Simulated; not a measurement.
# CuAu3 under changes of volume

One of the cells (15.761 Å³/atom); the others are scaled copies at fixed shape and fractional positions:

```
Au Cu
1.0
     3.98000    0.00000    0.00000
     0.00000    3.98000    0.00000
     0.00000    0.00000    3.98000
Au Cu
3 1
Direct
  0.50000 0.50000 0.00000
  0.50000 0.00000 0.50000
  0.00000 0.50000 0.50000
  0.00000 0.00000 0.00000
```

```yaml
Program: an electronic-structure code
Functional: r2SCAN
Potentials_or_basis: all-electron LAPW, scalar-relativistic
Cutoff: 244 eV (chosen from the basis error)
Basis_error_allowed: 0.002 eV/atom
k_mesh: 7 × 7 × 7
Occupations: fermi-dirac, width 0.05 eV
Spin: no spin polarisation
```

| volume (Å³/atom) | energy over the lowest point (meV/atom) | pressure (GPa) |
| --- | --- | --- |
| 14.816 | 58.69 | 16.4 |
| 15.131 | 31.51 | 11.5 |
| 15.446 | 13.40 | 7.2 |
| 15.761 | 3.22 | 3.4 |
| 16.076 | 0.00 | 0.1 |
| 16.392 | 2.76 | -2.7 |
| 16.707 | ? | ? |

What does the run at 16.707 Å³/atom give?

Energy over the lowest point 10.56 meV/atom; pressure -5.1 GPa.

Worked out: A Birch-Murnaghan fit of order 3 (a polynomial in V^(-2/3)) to the other rows has its minimum at 16.08 Å³/atom with B0 = V·E''(V) = 156 GPa and B' = 6.1. It gives 10.78 meV/atom at 16.707 Å³/atom, against the run's 10.56, and -dE/dV = -5.3 GPa, against -5.1.

Energies are extrapolated to zero smearing.

Timing: 7 timed runs behind this (r2SCAN single point; inputs of 4 atoms) took 29 to 34 s of wall time each (median 31 s), on 2 threads of Arm Neoverse V1. Launch command: `dft run input.yaml --threads 2 --pin off --max-ram 6144MiB --backend cpu --events-out ev --progress --plain --runs-dir out`. The hosts were shared, so the times are rough. The program was a development build.
